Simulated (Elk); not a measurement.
**CaF2 (Fluorite) in Elk: the effect of functional**

The system is CaF2 (Fluorite).

```
Ca F
1.0
     0.00000    2.73100    2.73100
     2.73100    0.00000    2.73100
     2.73100    2.73100    0.00000
Ca F
1 2
Direct
  0.00000 0.00000 0.00000
  0.75000 0.75000 0.75000
  0.25000 0.25000 0.25000
```

Alike in all runs:

- Program: Elk 11.2.3 (patched build)
- Task: band structure
- Potentials or basis: APW+lo
- rgkmax: 8
- k mesh: 8 × 8 × 8
- Occupations: fermi-dirac, width 0.05 eV
- Spin: no spin polarisation

**Question.** One run gave: gap on the mesh 6.91 eV. Which functional did it use?
A. LDA
B. TB-mBJ
C. PBEsol

**Answer.** A.

```tsv
functional	gap on the mesh (eV)
PBEsol	7.11
LDA	6.91
TB-mBJ	10.18
```

Caveats: this is a model potential without an energy functional, so only levels have meaning (some runs).

Timing: 3 timed runs behind this (inputs of 3 atoms) took 6 to 23 s of wall time each, on 8 threads of Arm Neoverse V2. The hosts were shared, so the times are rough.
